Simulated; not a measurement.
The cell is SrMg₂Bi₂ (P-3m1) from a database of computed structures; cell and atoms were relaxed with r2SCAN. Space group P-3m1 (No. 164), trigonal; conventional cell a = 4.817 Å, c = 7.988 Å, 32.10 Å³ an atom. Sr is surrounded by 6 Bi at 3.44 Å; Mg is surrounded by 4 Bi at 2.94–2.96 Å; Bi is surrounded by 4 Mg at 2.94–2.96 Å and 3 Sr at 3.44 Å.

```cif
data_structure
_symmetry_space_group_name_H-M 'P 1'
_symmetry_Int_Tables_number 1
_cell_length_a 4.8166
_cell_length_b 4.8166
_cell_length_c 7.9881
_cell_angle_alpha 90.000
_cell_angle_beta 90.000
_cell_angle_gamma 120.000
_cell_volume 160.50
loop_
_atom_site_label
_atom_site_type_symbol
_atom_site_fract_x
_atom_site_fract_y
_atom_site_fract_z
_atom_site_occupancy
Sr1 Sr 0.00000 0.00000 0.00000 1
Mg1 Mg 0.66667 0.33333 0.37456 1
Mg2 Mg 0.33333 0.66667 0.62544 1
Bi1 Bi 0.66667 0.33333 0.74562 1
Bi2 Bi 0.33333 0.66667 0.25438 1
```

3 runs of the program on this cell differ in the functional (and in the settings that go with it). Levels are in eV from each run's valence top; v1 is the last filled band, c1 the first empty one.

Run A, mean stress -0.1 GPa (compression positive):

| point | v2 | v1 | c1 | c2 |
| --- | --- | --- | --- | --- |
| Γ | 0.00 | 0.00 | 1.59 | 2.08 |
| M | -1.73 | -1.15 | 1.92 | 3.53 |
| K | -1.99 | -1.89 | 3.11 | 4.43 |
| A | -0.60 | -0.60 | 2.20 | 2.81 |

Run B, mean stress 0.0 GPa (compression positive):

| point | v2 | v1 | c1 | c2 |
| --- | --- | --- | --- | --- |
| Γ | 0.00 | 0.00 | 1.10 | 1.50 |
| M | -1.57 | -1.04 | 1.24 | 2.85 |
| K | -1.78 | -1.67 | 2.42 | 3.55 |
| A | -0.55 | -0.55 | 1.58 | 2.18 |

Run C, mean stress +0.8 GPa (compression positive):

| point | v2 | v1 | c1 | c2 |
| --- | --- | --- | --- | --- |
| Γ | 0.00 | 0.00 | 0.50 | 0.97 |
| M | -1.52 | -1.04 | 0.84 | 2.37 |
| K | -1.76 | -1.64 | 1.99 | 3.05 |
| A | -0.53 | -0.53 | 1.05 | 1.70 |

Task: Match the runs to PBE, r2SCAN, PBE0.

Result: A is PBE0, B is r2SCAN, C is PBE. In order of the gap: PBE 0.50, r2SCAN 1.10, PBE0 1.59 eV.

The values are computed, spin-unpolarised, and not measurements.

Spin-orbit coupling is left out; in compounds of Pb, Bi, Tl or Hg it can lower a gap by up to about 1 eV, split its edges or invert the bands.

The program warns that its thresholds are loose for a hybrid's stress.

The meshes of the hybrids are coarse, so their gaps aren't converged to the digits shown.

Wall times with 5 atoms in the input: PBE band structure, 9 s; r2SCAN single point, 12 s; PBE relaxation, 19 s; r2SCAN relaxation, 36 s; PBE0 single point, 3 min. They ran on 4 threads of Arm Neoverse N1. Launch command: `dft run input.yaml --threads 4 --pin off --max-ram 5529MiB --backend cpu --events-out ev --progress --plain --runs-dir out`. The times give a sense of scale, and aren't a controlled comparison. The hosts were shared, so the times are rough. The program was a development build.
